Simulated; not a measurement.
**Field gradients of Ba3MgNb2O9 from run to run**

Cell of run 1: an entry of the Crystallography Open Database (COD), taken as it stands.

```cif
data_Ba3MgNb2O9
_symmetry_space_group_name_H-M 'P-3m1'
_symmetry_Int_Tables_number 164
_cell_length_a 5.7740
_cell_length_b 5.7740
_cell_length_c 7.0868
_cell_angle_alpha 90.000
_cell_angle_beta 90.000
_cell_angle_gamma 120.000
loop_
_atom_site_label
_atom_site_type_symbol
_atom_site_symmetry_multiplicity
_atom_site_Wyckoff_symbol
_atom_site_fract_x
_atom_site_fract_y
_atom_site_fract_z
Ba1 Ba 2 d 0.3333 0.6667 0.6710
Ba3 Ba 1 a 0.0000 0.0000 0.0000
Mg Mg 1 b 0.0000 0.0000 0.5000
Nb Nb 2 d 0.3333 0.6667 0.1590
O7 O 6 i 0.1700 0.8300 0.3270
O13 O 3 e 0.5000 0.0000 0.0000
```

One atom of each set is listed.

Relaxed positions (PBE, cell held):

Ba1 (0.3333, 0.6667, 0.6669)
Ba3 (0.0000, 0.0000, 0.0000)
Mg (0.0000, 0.0000, 0.5000)
Nb (0.3333, 0.6667, 0.1791)
O7 (0.1712, 0.8288, 0.3262)
O13 (0.5000, 0.0000, 0.0000)

All runs are DFT with the program (plane waves and PAW, scalar-relativistic unless spin–orbit coupling is named, Γ-centred meshes, Fermi–Dirac smearing where given) in this cell.

Run 1: PBE, atoms as given; 420 eV, 4×4×3 k-points, smearing 0.02 eV.
Run 2: PBE, atoms relaxed; 420 eV, 4×4×3 k-points, smearing 0.02 eV.
Run 3: r2SCAN, at the relaxed atoms; 500 eV, 4×4×3 k-points, smearing 0.02 eV.
Run 4: PBE with spin–orbit coupling, at the relaxed atoms; 420 eV, 4×4×3 k-points, smearing 0.02 eV.
Run 5: PBE, at the relaxed atoms; 350 eV, 4×4×3 k-points, smearing 0.02 eV; this cutoff lies below the one recommended for these PAW files.

```json
{"run": "1", "Ba1 V_zz (η)": "4.36 (0.00)", "Ba3 V_zz (η)": "-7.38 (0.00)", "O13 V_zz (η)": "0.97 (0.68)"}
{"run": "2", "Ba1 V_zz (η)": "0.25 (0.00)", "Ba3 V_zz (η)": "-0.14 (0.00)", "O13 V_zz (η)": "1.63 (0.02)"}
{"run": "3", "Ba1 V_zz (η)": "?", "Ba3 V_zz (η)": "?", "O13 V_zz (η)": "?"}
{"run": "4", "Ba1 V_zz (η)": "0.25 (0.00)", "Ba3 V_zz (η)": "-0.14 (0.00)", "O13 V_zz (η)": "1.63 (0.02)"}
{"run": "5", "Ba1 V_zz (η)": "0.25 (0.00)", "Ba3 V_zz (η)": "-0.14 (0.00)", "O13 V_zz (η)": "1.62 (0.02)"}
```

V_zz in 10²¹ V/m²; 3 of the 6 sets of like atoms are followed.

Question: Estimate the row of run 3.

Answer: Ba1: 0.35 (0.00); Ba3: -0.28 (0.00); O13: 1.85 (0.03). Taken one at a time, the positions of the atoms (as given or relaxed) move the tensors on these sites by up to 7.24 (largest principal value of the change, on Ba3), the functional (r2SCAN with its higher cutoff) by 0.24 (O13), the cutoff by 0.01, spin–orbit coupling by 0.00.

The database positions were far from equilibrium, so the relaxed structure may not be the compound's real one. In run 1 the atoms aren't at the calculated equilibrium (largest force 5.7 eV/Å). Run 1: The database positions are far from the calculated equilibrium, so these values describe the entry as written and may be far from the real compound's.

Timing: 5 timed runs behind this (inputs of 15 atoms) needed 16 s to 2.5 min of wall time each (median 35 s), on one thread of Arm Neoverse V1. Launch command: `dft run input.yaml --threads 1 --pin off --max-ram 2560MiB --backend cpu --events-out ev --progress --plain --runs-dir out`. The hosts were shared, so the times are rough. The program was a development build.
